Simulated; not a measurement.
Two inputs for BaTiO3 with Al replacing Ba

Cell: a supercell of BaTiO3 (cubic perovskite type, Pm-3m) built from a measured structure from the Crystallography Open Database (COD), with all atoms left at the host's positions.

Space group Pm-3m (No. 221); a = 8.0120 Å.

| site | Wyckoff | site symmetry | x | y | z |
| --- | --- | --- | --- | --- | --- |
| Al | 1a | m-3m | 0.0000 | 0.0000 | 0.0000 |
| Ba2 | 3d | 4/mm.m | 0.0000 | 0.0000 | 0.5000 |
| Ba4 | 3c | 4/mm.m | 0.0000 | 0.5000 | 0.5000 |
| Ba8 | 1b | m-3m | 0.5000 | 0.5000 | 0.5000 |
| Ti | 8g | .3m | 0.7500 | 0.7500 | 0.7500 |
| O17 | 12i | m.m2 | 0.0000 | 0.7500 | 0.7500 |
| O21 | 12j | m.m2 | 0.5000 | 0.7500 | 0.7500 |

One atom of each set is listed.

Reference run. Level of theory: DFT, PBE, plane waves and PAW, scalar-relativistic, 420 eV cutoff, Γ-centred 3×3×3 k-points, Fermi–Dirac smearing 0.01 eV, cell charge +1.

(1) The input is changed as follows: `total_charge`: 1 → 2; `scf.algorithm`: not typed → direct_min. What happens to V_zz (10²¹ V/m²) and η?

## Answers

(1) 

```
site  V_zz reference  η reference  V_zz changed  η changed
  Al            0.00            –          0.00          –
 Ba2           -0.97         0.00         -0.99       0.00
 Ba4           -1.99         0.00         -1.95       0.00
  Ti            0.25         0.00          0.24       0.00
 O17           -3.10         0.27         -2.84       0.60
 O21            2.53         0.24          1.89       0.29
```

The largest change of V_zz is on O21, from 2.53 to 1.89. In per cent, |V_zz| changes by -25 to -8 on O (all sites that start above 2). Where |V_zz| stays above 0.1, η moves most on O17, from 0.27 to 0.60. Other sites without a gradient aren't listed. The changed cell holds a charge of +2 on a uniform background, so it isn't the same centre. It has an odd number of electrons and no spin polarisation, so the extra carrier is shared by both spins and spread out, where a real one carries spin and can localise. The gap no longer holds the Fermi energy in the changed run, so its gradients also hang on the k-mesh and the smearing. SCF iterations: 9 and 9.

On the reference run: The defect repeats with the cell of 40 atoms, so it feels its images: sites between two images don't show the values beside a lone defect, and zeros or small values of η there can come from the images' arrangement. O carries a gradient in the pure host already, so the values there aren't the defect's effect alone. This high-symmetry form of BaTiO3 is unstable when cold, to polar off-centring of Ti. The symmetry of the cell holds that distortion back, wholly or in part, and it would change the field gradients, the more the larger the distortion. A uniform background compensates the cell's charge. Without spin–orbit coupling (the program notes it for Ba) the gradients can shift by some per cent, and by up to a factor of two, as the program warns. With a gap of 0.4 eV on this mesh, small gradients can still move by 0.1 × 10²¹ V/m² or more as the k-mesh gets denser. The neighbours have not yet relaxed around the defect (largest force 0.63 eV/Å), so a real crystal will differ.

Of two timed runs behind this (inputs of 40 atoms), the shorter needed 50 s of wall time and the longer 5 min, on one thread of Arm Neoverse V2. Launch command: `dft run input.yaml --threads 1 --pin off --max-ram 3072MiB --backend cpu --events-out ev --progress --plain --runs-dir out`. The machines were shared, so the times are rough. The program was a development build.
